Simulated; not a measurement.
# CuO under changes of volume

One of the cells (9.482 Å³/atom); the others are scaled copies at fixed shape and fractional positions:

```xyz
4
Lattice="0.0000 -2.1166 -2.1166 -2.1166 0.0000 -2.1166 2.1166 2.1166 -4.2331" Properties=species:S:1:pos:R:3 pbc="T T T"
Cu    0.0233   -0.0336   -4.1419
Cu    0.0233    2.0829   -6.2584
O    -0.0233    0.0336   -6.4409
O    -0.0233    0.0336   -2.2078
```

The cell comes from a database or a generator and needn't be the stable form of this composition.

| Property | Result |
| --- | --- |
| Program | unnamed code |
| Functional | PBE |
| Potentials or basis | all-electron LAPW, scalar-relativistic |
| Cutoff | 447 eV (chosen from the basis error) |
| Basis error allowed | 0.001 eV/atom |
| k mesh | 10 × 10 × 6 |
| Occupations | fermi-dirac, width 0.05 eV |
| Spin | no spin polarisation |

```csv
volume (Å³/atom),energy over the lowest point (meV/atom),pressure (GPa),largest force (eV/Å)
8.913,47.57,19.6,1.564
9.103,?,?,?
9.292,13.45,9.8,1.312
9.482,4.49,5.6,1.198
9.671,0.16,1.9,1.092
9.861,0.00,-1.4,0.993
10.051,3.56,-4.4,0.900
```

**Question.** What does the run at 9.103 Å³/atom give?

**Answer.** Energy over the lowest point 27.61 meV/atom; pressure 14.4 GPa; largest force 1.434 eV/Å.

Worked out: A Birch-Murnaghan fit of order 3 (a polynomial in V^(-2/3)) to the other rows has its minimum at 9.77 Å³/atom with B0 = V·E''(V) = 170 GPa and B' = 4.7 at fixed shape and positions, which overstates the stiffness. It gives 27.56 meV/atom at 9.103 Å³/atom, against the run's 27.61, and -dE/dV = 14.3 GPa, against 14.4.

Energies are extrapolated to zero smearing.

Caveats: the run has no spin polarisation; forces of over 1 eV/Å show positions far from the minimum, so gaps and moduli don't describe the material at rest (some runs).

Timing: 7 timed runs behind this (PBE single point; inputs of 4 atoms) took 2.8 to 4.2 min of wall time each (median 3.1 min), on 2 threads of Intel Xeon Platinum 8259CL (Skylake/Cascade Lake). Launch command: `dft run input.yaml --threads 2 --pin off --max-ram 6144MiB --backend cpu --events-out ev --progress --plain --runs-dir out`. The hosts were shared with other jobs. The program was a development build.
